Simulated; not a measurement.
How much do the gradients of NaSr4B3N6 depend on the method?

Cell: a COD entry, its atoms then relaxed with PBE in this cell.

Space group Im-3m (No. 229); a = 7.5680 Å.

| site | Wyckoff | site symmetry | x | y | z |
| --- | --- | --- | --- | --- | --- |
| Na | 2a | m-3m | 0.0000 | 0.0000 | 0.0000 |
| Sr | 8c | .-3m | 0.2500 | 0.2500 | 0.2500 |
| B | 6b | 4/mm.m | 0.5000 | 0.0000 | 0.0000 |
| N | 12e | 4m.m | 0.3220 | 0.0000 | 0.0000 |

One atom of each set is listed; the run and its k-mesh use a cell of 14 atoms with edges of 6.55, 6.55, 6.55 Å.

First run. Method: Kohn–Sham DFT, PBE, plane waves and PAW, scalar-relativistic, 420 eV cutoff, Γ-centred 5×5×5 k-points, Fermi–Dirac smearing 0.02 eV.

```json
{"site": "Sr", "V_zz (10²¹ V/m²)": "-6.58", "η": "0.00"}
{"site": "B", "V_zz (10²¹ V/m²)": "-3.40", "η": "0.00"}
{"site": "N", "V_zz (10²¹ V/m²)": "-1.13", "η": "0.00"}
```

Second run. The same atoms and settings, except that the functional is r2SCAN and the cutoff is 500 eV.

(1) What does the second run give?

Answers

(1) 

```tsv
site	V_zz	η	change of V_zz
Sr	-6.74	0.00	-0.16
B	-3.55	0.00	-0.15
N	-1.03	0.00	+0.10
```

The largest change of V_zz is on Sr, from -6.58 to -6.74. In per cent, |V_zz| changes by +3 on Sr, +5 on B, -8 on N (all sites that start above 0.5). Sites without a gradient aren't listed.

Without spin–orbit coupling (the program notes it for Sr) the gradients can shift by some per cent, and by up to a factor of two, as the program warns.
For the second run: The largest force is 0.3 eV/Å, so the atoms aren't at the calculated equilibrium and relaxing them would move these values.

Cost: of two timed runs behind this (inputs of 14 atoms), the shorter took 22 s of wall time and the longer 30 s, on one thread of Arm Neoverse V2. Launch command: `dft run input.yaml --threads 1 --pin off --max-ram 2560MiB --backend cpu --events-out ev --progress --plain --runs-dir out`. The hosts were shared with other jobs. The program was a development build.
